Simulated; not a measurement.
**Ba2N: what changed settings do**

All trials start from this input:

```yaml
crystal:
  lattice:
    - [1.9953990947, 1.1520442045, 7.35967]
    - [-1.9953990947, 1.1520442045, 7.35967]
    - [0.0, -2.3040884089, 7.35967]
  atoms:
    - { symbol: Ba, position: [0.2669, 0.2669, 0.2669] }
    - { symbol: Ba, position: [0.7331, 0.7331, 0.7331] }
    - { symbol: "N", position: [0.0, 0.0, 0.0] }
basis:
  ecutwfc: 420
kpoints:
  mp_grid: { grid: [6, 6, 6] }
hamiltonian:
  xc: pbe
scf:
  occupations: { method: gaussian, width: 0.1 }
output:
  forces: true
  stress: true
  eigenvalues: true
```

Command:

```bash
dft run input.yaml --threads 1 --pin off --max-ram 1331MiB --backend cpu --events-out ev --progress --plain --runs-dir out
```

The run converges in 8 SCF iterations on 32 irreducible k-points: pressure 1.30 GPa, largest force 0.183 eV/Å, no gap.

The inputs are trials, many of them unsound on purpose. Their numbers show the effect of the settings and aren't properties of the material. Each trial's input is given as a difference from the reference's; energies are extrapolated to zero smearing where there is one, and pressure is positive in compression.

Trial 1:

```diff
 kpoints:
-  mp_grid: { grid: [6, 6, 6] }
+  mp_grid: { grid: [4, 6, 2], shift: [0.5, 0.5, 0.5] }
 scf:
+  max_iter: 68
+phonons:
+  method: fd
```

The program refuses the input:

```text
Error: invalid value for `phonons.supercell`: required by the finite-displacement method on a deck with neither qmesh nor qpoints — the diagonal repeat sets the real-space truncation of the force constants; set supercell: [n1, n2, n3], or qmesh: [n1, n2 …
```

Next try, with these keys changed back:

```diff
-phonons:
-  method: fd
```

The run converges in 8 SCF iterations on 24 irreducible k-points: energy 7.67 meV per atom above the reference, pressure 1.30 GPa, largest force 0.158 eV/Å, no gap. It warns that the mesh lowers the symmetry.

Trial 2:

```diff
 kpoints:
-  mp_grid: { grid: [6, 6, 6] }
+  mp_grid: { grid: [4, 5, 6] }
 scf:
-  occupations: { method: gaussian, width: 0.1 }
+  occupations: { method: fermi_dirac, width: 0.06 }
```

The run converges in 8 SCF iterations on 62 irreducible k-points: energy 3.33 meV per atom above the reference, pressure 1.20 GPa, largest force 0.161 eV/Å, no gap. It warns that the mesh lowers the symmetry.

Trial 3:

```diff
 crystal:
+  symmetry: { tolerance: 0.01 }
 basis:
-  ecutwfc: 420
+  ecutwfc: 370
 kpoints:
-  mp_grid: { grid: [6, 6, 6] }
+  mp_grid: { grid: [3, 3, 3] }
+  band_path: { path: [VBM, CBM], npoints: 5 }
 scf:
+  max_iter: 300
```

The run converges in 7 SCF iterations on 6 irreducible k-points: energy 30.2 meV per atom above the reference, pressure 1.41 GPa, largest force 0.320 eV/Å, no gap. It warns that the cutoff lies under the recommended one, 420 eV for these potentials.

Trial 4:

```diff
 basis:
-  ecutwfc: 420
+  ecutwfc: "28 Ry"
```

The run converges in 8 SCF iterations on 32 irreducible k-points: energy 5.59 meV per atom above the reference, pressure 1.30 GPa, largest force 0.182 eV/Å, no gap. It warns that the cutoff lies under the recommended one, 420 eV for these potentials.

Trial 5:

```diff
 basis:
-  ecutwfc: 420
+  ecutwfc: "15 Ha"
 kpoints:
-  mp_grid: { grid: [6, 6, 6] }
+  mp_grid: { grid: [3, 3, 3] }
 scf:
+  lower_state_search: "off"
```

The run converges in 7 SCF iterations on 6 irreducible k-points: energy 22.4 meV per atom above the reference, pressure 1.41 GPa, largest force 0.320 eV/Å, no gap. It warns that the cutoff lies under the recommended one, 420 eV for these potentials.

Trial 6:

```diff
 kpoints:
-  mp_grid: { grid: [6, 6, 6] }
+  mp_grid: { grid: [3, 3, 3] }
 scf:
+  max_iter: 30
+  convergence: { dr2_threshold: "1e-10 eV" }
+md:
+  timestep: 0.5
+  n_steps: 3
+  ensemble: nvt_nose_hoover
+  temperature: 100
+  initial_velocities: maxwell_boltzmann
+  seed: 65
```

The trajectory runs its 3 steps, with temperatures 100, 99, 98, 97 K; at its end: pressure 1.43 GPa, largest force 0.345 eV/Å, no gap.

Trial 7:

```diff
 hamiltonian:
-  xc: pbe
+  xc: lda
```

The run converges in 7 SCF iterations on 32 irreducible k-points: pressure -1.87 GPa, largest force 0.207 eV/Å, no gap.

Trial 8 (origin moved):

```diff
 crystal:
   atoms:
-    - { symbol: Ba, position: [0.2669, 0.2669, 0.2669] }
-    - { symbol: Ba, position: [0.7331, 0.7331, 0.7331] }
-    - { symbol: "N", position: [0.0, 0.0, 0.0] }
+    - { symbol: Ba, position: [1.2649, 1.1749, 1.2399] }
+    - { symbol: Ba, position: [1.7311, 1.6411, 1.7061] }
+    - { symbol: "N", position: [0.998, 0.908, 0.973] }
 basis:
-  ecutwfc: 420
+  ecutwfc: "24 Ry"
+  ecutrho_ratio: 10
+  precision: f64
 kpoints:
-  mp_grid: { grid: [6, 6, 6] }
+  mp_grid: { grid: [1, 6, 1] }
```

The run converges in 8 SCF iterations on 4 irreducible k-points: energy 68.1 meV per atom below the reference, pressure 3.62 GPa, largest force 1.885 eV/Å, no gap. It warns that the cutoff lies under the recommended one, 420 eV for these potentials; that the mesh lowers the symmetry.

Wall time of the runs with 3 atoms in the input, where recorded: PBE single point (7 runs), 2.2 to 14 s each; LDA single point, 6.3 s; PBE dynamics run, 19 s. They ran on one thread (processor not recorded). The times give a sense of scale, and aren't a controlled comparison. The program was a development build.
